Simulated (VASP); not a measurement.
# CsMg3 in VASP: the effect of target pressure

The system is CsMg3.

```
Cs Mg
1.0
     3.75260    0.00000    0.00000
     0.00000    4.90076    0.00000
     0.00000    0.00000    8.43452
Cs Mg
1 3
Direct
  0.50000 0.00000 0.13759
  0.50000 0.50000 0.74904
  0.00000 0.50000 0.44918
  0.00000 0.00000 0.66419
```

The cell comes from a database or a generator and needn't be the stable form of this composition.

Alike in all runs:

```yaml
Program: VASP 6.6.1
Task: relaxation of cell and atoms
Functional: LDA
Potentials_or_basis: VASP PAW LDA potentials, release 64 (Cs_sv, Mg)
Cutoff: 600 eV
k_mesh: 5 × 5 × 3
Occupations: fermi-dirac, width 0.05 eV
Spin: no spin polarisation
```

Each run relaxes the cell or the atoms first.

| target pressure | target pressure | relaxed volume (Å³/atom) |
| --- | --- | --- |
| 0 GPa | - | 33.51 |
| 2 GPa | 2 GPa | 29.73 |
| 5 GPa | 5 GPa | 26.36 |
| 10 GPa | 10 GPa | 22.65 |
| 20 GPa | 20 GPa | ? |
| 30 GPa | 30 GPa | 17.71 |

**Question.** What does the run with target pressure 20 GPa give?

**Answer.** Relaxed volume 19.50 Å³/atom.

Worked out: A parabola through the other rows of the relaxed volume, of slope -0.222 Å³/atom per GPa there, gives 17.15 Å³/atom, against the run's 19.50.

Caveats: the cell is relaxed towards a set pressure, so the enthalpy falls and the energy may rise (some runs); the volume moved by over 15 % at a fixed basis, so the end points are rough (some runs).

Run times: 6 timed runs behind this (LDA cell relaxation; inputs of 4 atoms) took 3.5 to 8.1 min of wall time each (median 5.3 min), on one MPI rank of Intel Xeon Platinum 8488C (Sapphire Rapids). Launch command: `mpirun -np 1 vasp_std > vasp.out`. The hosts were shared, so the times are rough.
